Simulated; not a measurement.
## HfZn₂ under pressure: fit and missing row

HfZn₂, Fd-3m, a = 7.283 Å. The structure is a COD entry; whether it is the stable form wasn't checked. The program: r2SCAN, PAW, 500 eV, Γ-centred 8×8×8 mesh on 6 atoms, Gaussian smearing 0.10 eV; no spin polarisation. Cell and atoms are relaxed at each pressure, and no other structure is tried, so the rows at high pressure may lie past a change of phase.

| V (Å³/atom) | P (GPa) |
| --- | --- |
| 12.225 | 59.99 |
| 13.560 | 30.00 |
| 14.571 | 15.00 |
| 15.190 | 8.00 |
| 15.723 | 3.00 |
| 16.097 | -0.02 |
| ? | -2.94 |

Problem. Take V0 = 16.097 Å³/atom, count pressures from its P0 = -0.02 GPa, fit the third-order Birch–Murnaghan form to the other rows, and predict the missing volume.

Solution. With the Eulerian strain f = ½[(V0/V)^(2/3) − 1] and y = (P − P0)/[3f(1 + 2f)^(5/2)], the form is the line y = B0 + 1.5 B0 (B0′ − 4) f. Rows (f, y): 0.10067, 125.6; 0.06057, 124.1; 0.03433, 123.5; 0.01971, 123.1; 0.00790, 122.5. Means f = 0.04464, y = 123.76; Σ(Δf)² = 0.005471, ΣΔfΔy = 0.1739; the slope is their ratio. y = 122.3 + 31.79 f GPa, so B0 = 122.3 GPa and B0′ = 4 + 2 × (31.79)/(3 × 122.3) = 4.17. P = -2.94 GPa is met at f = -0.00832 (y = 122.04), so V = V0 (1 + 2f)^(−3/2) = 16.507 Å³/atom. The run gave 16.508 Å³/atom, so the fit is 0.001 Å³/atom too low, within the rms miss on the fitted rows (0.001 Å³/atom).

The mesh isn't the same in all rows (8×8×8, 10×10×10). Spin–orbit coupling is left out, which can shift energies with elements as heavy as these.

Timing: 7 of the runs behind this (inputs of 6 atoms) took 61 s to 3 min of wall time each (median 91 s), on one thread of Arm Neoverse V1 or Intel Xeon Platinum 8488C (Sapphire Rapids). Of these: r2SCAN cell relaxation, 61 s. Launch command: `dft run input.yaml --threads 1 --pin off --max-ram 2560MiB --backend cpu --events-out ev --progress --plain --runs-dir out`. The hosts were shared, and the program was a development build.
